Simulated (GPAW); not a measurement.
Crystal: NbIr.

```
CELL_PARAMETERS angstrom
2.85035 0.00000 0.00000
0.00000 2.85035 0.00000
0.00000 0.00000 3.86100
ATOMIC_POSITIONS crystal
Ir 0.00000 0.00000 0.00000
Nb 0.50000 0.50000 0.50000
```

Base run:

* Program: GPAW 26.7.0
* Functional: SCAN
* Potentials or basis: GPAW PAW data sets (gpaw-data 1.2.1)
* Cutoff: 600 eV
* Basis: pw
* k mesh: 9 × 9 × 7
* Occupations: fermi-dirac, width 0.05 eV
* Spin: no spin polarisation

Its results: band gap on the k mesh none (metal or under the smearing width); pressure -3.5 GPa.

Task: After a change of settings the same cell gave: band gap on the k mesh none (metal or under the smearing width); pressure 5.0 GPa. Which change was it?
A. functional from SCAN to revPBE; potentials or basis from GPAW PAW data sets (gpaw-data 1.2.1) to the program's PAW data sets (release 1.2.1) made for this functional
B. functional from SCAN to PBE
C. functional from SCAN to LDA; potentials or basis from GPAW PAW data sets (gpaw-data 1.2.1) to the program's PAW data sets (release 1.2.1) made for this functional
D. functional from SCAN to r2SCAN

Result: B.

Caveats: the PAW data sets were made with another functional, which shifts forces and pressure a little (some runs).

Timing: 9 timed runs behind this (inputs of 2 atoms) took 40 s to 2.6 min of wall time each (median 43 s), on one thread of Arm Neoverse V1. Among them: LDA single point, 41 s; PBE single point, 41 s; revPBE single point, 43 s; r2SCAN single point, 2.4 min; SCAN single point, 2.6 min. The times give a sense of scale, and aren't a controlled comparison. The hosts were shared, so the times are rough.
